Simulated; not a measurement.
## YTiGe, a database entry at a rescaled volume

```
Y Ge Ti
1.0
     4.05837    0.00000    0.00000
     0.00000    4.05837    0.00000
     0.00000    0.00000    7.64765
Y Ge Ti
2 2 2
Direct
  0.25000 0.25000 0.65800
  0.75000 0.75000 0.34200
  0.25000 0.25000 0.25700
  0.75000 0.75000 0.74300
  0.75000 0.25000 0.00000
  0.25000 0.75000 0.00000
```

The numbers come from plane-wave PAW DFT: PBE, no spin polarisation, 420 eV, 8×8×5 Γ-centred k points, fermi-dirac occupations (width 0.1 eV). Nothing was relaxed.

Problem. Metal or insulator?

Solution. It is a metal, with about 6.1 states/eV a cell as the mean within 0.25 eV of the Fermi level, mostly Ti d (55 %) and Y d (30 %).

Problem. How is the charge shared?

Solution. Bader charges in e: Y +1.43, Ti +0.57, Ge -2.00. In the mean Y gives up most and Ge takes most.

Problem. Describe some of the short contacts.

Solution. Ge–Ti at 2.83 Å: least valence density 0.22 e/Å³ and ELF 0.22 there. Ti–Ti at 2.87 Å: least valence density 0.19 e/Å³ and ELF 0.24 there. Y–Ge at 2.94 Å: least valence density 0.21 e/Å³ and ELF 0.20 there. These are pseudo-fields; inside the PAW spheres they differ from the all-electron ones.

Problem. Which atom feels the largest force, and which way?

Solution. The largest is on Ge3 (and as large on other atoms): 0.65 eV/Å, components (0.00, 0.00, -0.65). It makes 46° with the line to a nearest neighbour, Ti5 at 2.82 Å.

Problem. What does the stress say?

Solution. The pressure is 0.2 GPa (compression positive), so with the atoms held at these fractions the cell is close to zero pressure.

Origin: a database entry at a rescaled volume.

Timing: the run behind this (6 atoms in its input) needed 34 s of wall time on one thread (processor not recorded). The program was a development build.
